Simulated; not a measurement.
**One structure, 3 elements: Hf2N, Hf2Sb, Hf2Bi**

Plane-wave DFT with scalar-relativistic PAW potentials, cutoff 500 eV, Γ-centred meshes chosen by cell and gap, Gaussian smearing with energies taken to zero width. Every cell was relaxed (cell and atoms) in a run of its own, within the symmetry of its start. Functional: r2SCAN.

All members share space group P4_2/mnm and the same sites; only the element on one set of sites changes (N, Sb, Bi). Members needn't be the stable form of their composition. Energies over the elements, where given, are against the elements' standard states in the same functional (H₂, N₂, O₂ and halogens uncorrected, Hg as a solid). The first member:

Space group P4_2/mnm (No. 136). a = 5.325 Å, b = 5.325 Å, c = 3.250 Å, α = 90.00°, β = 90.00°, γ = 90.00°
```
atom site symmetry x y z
  Hf    4f m.2m  0.2955  0.2955  0.0000
   N    2a m.mm  0.0000  0.0000  0.0000
```

Problem. How do size, gap and binding change down the group?

Solution.
| compound | V (Å³/atom) | a (Å) | c (Å) | energy over elements (eV/atom) |
| --- | --- | --- | --- | --- |
| Hf2N | 15.36 | 5.325 | 3.250 | -1.349 |
| Hf2Sb | 27.63 | 6.417 | 4.025 | 0.489 |
| Hf2Bi | 29.47 | 6.552 | 4.119 | 0.953 |

Over the series the volume grows at each step down the group; all are metallic on the mesh; binding against the elements weakens. Less electronegative, larger anions gain less from charge transfer and lattice energy, in line with the weaker binding.

Spin-orbit coupling is left out, which matters for the bands of heavy elements. For Tl, Pb and Bi spin-orbit coupling shifts energies too.

Run times: 6 of the runs behind this (inputs of 2 to 6 atoms) took 40 s to 12 min of wall time each (median 47 s), on 1 to 2 threads of Arm Neoverse V2 or Intel Xeon at 2.5 GHz (Skylake/Cascade Lake), where recorded. Launch command of the longest: `dft run input.yaml --threads 1 --pin off --max-ram 2560MiB --backend cpu --events-out ev --progress --plain --runs-dir out`. Some hosts were shared, so the times are rough. The program was a development build.
